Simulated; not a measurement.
A relaxation computed with an electronic-structure code, from input to last step.

```yaml
crystal:
  lattice:
    - [0.0, 0.0, -4.9058220807]
    - [-4.6310057645, -2.6737124247, 0.0]
    - [0.0, 5.3474248495, 0.0]
  atoms:
    - { symbol: Zr, position: [0.75, 0.6666666667, 0.6666666667] }
    - { symbol: Ti, position: [0.75, 0.0, 0.3333333333] }
    - { symbol: Ti, position: [0.75, 0.3333333333, 1.0] }
    - { symbol: Zr, position: [0.25, 0.3333333333, 0.3333333333] }
    - { symbol: Ti, position: [0.25, 0.6666666667, 1.0] }
    - { symbol: Zr, position: [0.25, 1.0, 0.6666666667] }
basis:
  ecutwfc: 420
kpoints:
  mp_grid: { grid: [8, 12, 12] }
hamiltonian:
  xc: pbe
scf:
  occupations: { method: gaussian, width: 0.1 }
output:
  forces: true
  stress: true
  eigenvalues: true
relax:
  adjacent_minimum: "off"
  f_tol: 0.015
  max_steps: 60
  cell: { stress_tol: 0.15 }
```

```bash
dft run input.yaml --threads 1 --pin off --max-ram 2560MiB --backend cpu --events-out ev --progress --plain --runs-dir out
```

Level of theory: DFT PBE, scalar-relativistic, plane waves, PAW.

Of 7 frames 6 are shown, positions in Å and forces in eV/Å; the SCF threshold varies from step to step. Steps run on the plane waves of an earlier cell, with a Pulay correction in the pressure. The basis is chosen afresh for the last frame, the zero of the energies, and at times for earlier ones too; energy and pressure step there, also at an unchanged geometry.

```xyz
6
Lattice="0.0000 0.0000 -4.9058 -4.6310 -2.6737 0.0000 0.0000 5.3474 0.0000" Properties=species:S:1:pos:R:3:forces:R:3 pbc="T T T" step=1 free_energy_over_end_meV_per_atom=23.69 pressure_GPa=0.98
Zr   -3.0873    1.7825   -3.6794    0.0000    0.6247    0.0000
Ti    0.0000    1.7825   -3.6794    0.3819   -0.2440    0.0000
Ti   -1.5437    4.4562   -3.6794   -0.3819   -0.2440    0.0000
Zr   -1.5437    0.8912   -1.2265    0.4899   -0.2614    0.0000
Ti   -3.0873    3.5650   -1.2265    0.0000    0.3861    0.0000
Zr   -4.6310    0.8912   -1.2265   -0.4899   -0.2614    0.0000
6
Lattice="0.0000 0.0000 -4.9668 -4.6495 -2.6924 0.0000 0.0000 5.3849 0.0000" Properties=species:S:1:pos:R:3:forces:R:3 pbc="T T T" step=2 free_energy_over_end_meV_per_atom=12.17 pressure_GPa=-1.43
Zr   -3.0997    1.9634   -3.7251    0.0000   -0.4957    0.0000
Ti    0.1000    1.7435   -3.7251   -0.0894    0.2666    0.0000
Ti   -1.6498    4.4360   -3.7251    0.0894    0.2666    0.0000
Zr   -1.4263    0.8189   -1.2417   -0.4176   -0.0158    0.0000
Ti   -3.0997    3.6816   -1.2417    0.0000   -0.0059    0.0000
Zr   -4.7730    0.8189   -1.2417    0.4176   -0.0158    0.0000
6
Lattice="0.0000 0.0000 -4.8873 -4.6163 -2.7070 0.0000 0.0000 5.4140 0.0000" Properties=species:S:1:pos:R:3:forces:R:3 pbc="T T T" step=3 free_energy_over_end_meV_per_atom=0.89 pressure_GPa=0.21
Zr   -3.0775    1.9167   -3.6655    0.0000    0.1181    0.0000
Ti    0.0872    1.7857   -3.6655   -0.0686   -0.0172    0.0000
Ti   -1.6260    4.4927   -3.6655    0.0686   -0.0172    0.0000
Zr   -1.4617    0.8240   -1.2218   -0.0060    0.0447    0.0000
Ti   -3.0775    3.6917   -1.2218    0.0000   -0.1731    0.0000
Zr   -4.6933    0.8240   -1.2218    0.0060    0.0447    0.0000
6
Lattice="0.0000 0.0000 -4.8819 -4.6122 -2.7179 0.0000 0.0000 5.4358 0.0000" Properties=species:S:1:pos:R:3:forces:R:3 pbc="T T T" step=4 free_energy_over_end_meV_per_atom=0.19 pressure_GPa=-0.02
Zr   -3.0748    1.9402   -3.6615    0.0000    0.0137    0.0000
Ti    0.0737    1.7984   -3.6615    0.0630    0.0092    0.0000
Ti   -1.6112    4.5163   -3.6615   -0.0630    0.0092    0.0000
Zr   -1.4673    0.8291   -1.2205   -0.0160   -0.0305    0.0000
Ti   -3.0748    3.6764   -1.2205    0.0000    0.0288    0.0000
Zr   -4.6823    0.8291   -1.2205    0.0160   -0.0305    0.0000
6
Lattice="0.0000 0.0000 -4.8798 -4.6087 -2.7228 0.0000 0.0000 5.4455 0.0000" Properties=species:S:1:pos:R:3:forces:R:3 pbc="T T T" step=5 free_energy_over_end_meV_per_atom=0.03 pressure_GPa=-0.07
Zr   -3.0724    1.9527   -3.6599    0.0000    0.0055    0.0000
Ti    0.0808    1.8054   -3.6599    0.0096   -0.0029    0.0000
Ti   -1.6171    4.5281   -3.6599   -0.0096   -0.0029    0.0000
Zr   -1.4668    0.8219   -1.2200    0.0107    0.0038    0.0000
Ti   -3.0724    3.6839   -1.2200    0.0000   -0.0073    0.0000
Zr   -4.6781    0.8219   -1.2200   -0.0107    0.0038    0.0000
6
Lattice="0.0000 0.0000 -4.8799 -4.6007 -2.7245 0.0000 0.0000 5.4490 0.0000" Properties=species:S:1:pos:R:3:forces:R:3 pbc="T T T" step=7 free_energy_over_end_meV_per_atom=0.00 pressure_GPa=0.04
Zr   -3.0671    1.9576   -3.6599    0.0000   -0.0061    0.0000
Ti    0.0818    1.8072   -3.6599    0.0033    0.0044    0.0000
Ti   -1.6153    4.5317   -3.6599   -0.0033    0.0044    0.0000
Zr   -1.4633    0.8205   -1.2200    0.0024    0.0004    0.0000
Ti   -3.0671    3.6850   -1.2200    0.0000   -0.0035    0.0000
Zr   -4.6710    0.8205   -1.2200   -0.0024    0.0004    0.0000
```

Time: 15 min on 1 thread of Arm Neoverse V1, on a shared host, peak memory 1 GiB.